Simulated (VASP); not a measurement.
A run of VASP 6.6.1 is set up as follows.

Contents of INCAR:

```
  PREC = Accurate
  ENCUT = 520
  EDIFF = 1E-6
  ISMEAR = 0
  SIGMA = 0.1
  LREAL = False
  LASPH = True
  NELM = 100
  ALGO = Fast
  ISIF = 2
  LWAVE = False
  LCHARG = False
  GGA = CA
  NBANDS = 33
```

Contents of KPOINTS:

```
Automatic mesh
0
Gamma
  4 4 4
```

Contents of POSCAR:

```
Sr3SnO
1.0
    5.1200000000      0.0000000000      0.0000000000
    0.0000000000      5.1200000000      0.0000000000
    0.0000000000      0.0000000000      5.1200000000
Sr Sn O
3 1 1
Direct
    0.0000000000      0.5000000000      0.5000000000
    0.5000000000      0.0000000000      0.5000000000
    0.5000000000      0.5000000000      0.0000000000
    0.0000000000      0.0000000000      0.0000000000
    0.5000000000      0.5000000000      0.5000000000
```

Potentials or basis: VASP PAW LDA potentials, release 64 (Sr_sv, Sn_d, O).

The run is started by

```sh
$ cat potpaw_LDA.64/Sr_sv/POTCAR potpaw_LDA.64/Sn_d/POTCAR potpaw_LDA.64/O/POTCAR > POTCAR
$ mpirun -np 1 vasp_std > vasp.out
```

Problem. Estimate the pressure.

Solution. -2.5 GPa.

Problem. Predict the band gap on the k mesh.

Solution. None (metal or under the smearing width).

The LDA single point behind this (5 atoms in its input) took 3.8 min of wall time on one MPI rank of Intel Xeon Platinum 8488C (Sapphire Rapids). The host was shared with other jobs.
